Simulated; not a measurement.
# BaAlSiH: computed properties

Computed with DFT PBE, scalar-relativistic, plane waves, PAW.

Cutoff 420 eV; k points 6×6×6 on the computed 4-atom cell (Γ-centred); Gaussian smearing, width 0.02 eV; no spin polarisation.

The structure is relaxed at this level of theory with its symmetry kept. Whether it is the stable form of this composition wasn't checked.

Space group P3m1 (No. 156). a = 4.331 Å, b = 4.331 Å, c = 5.211 Å, α = 90.00°, β = 90.00°, γ = 120.00°
```
atom site symmetry x y z
  Ba    1a       3m.  0.0000  0.0000  0.0021
  Al    1c       3m.  0.6667  0.3333  0.4655
  Si    1b       3m.  0.3333  0.6667  0.5441
   H    1c       3m.  0.6667  0.3333  0.1311
```

```
Space group                                                       : P3m1 (No. 156)
Volume per atom                                                   : 142.8 bohr³
Formation energy from the elements' standard states (uncorrected) : -0.453 eV/atom
Kohn–Sham band gap                                                : 0.74 eV
Löwdin character of the top 1 eV of the valence band              : Si 3p 67 %, Al 3p 11 %, unprojected 8 %
Bader charges (e)                                                 : Ba (1 in the cell) 1.23, Al (1 in the cell) 1.66, Si (1 in the cell) -2.11, H (1 in the cell) -0.78
```

Spin-orbit coupling is left out, which matters for the bands of heavy elements.

Timing: 5 timed runs behind this took 1.4 to 71 s of wall time each (median 3.5 s), on one thread of Arm Neoverse V1 (where recorded). Of these: PBE single point, 71 s. Launch command of the longest: `dft run input.yaml --threads 1 --pin off --max-ram 2560MiB --backend cpu --events-out ev --progress --plain --runs-dir out`. Some hosts were shared with other jobs. The program was a development build.
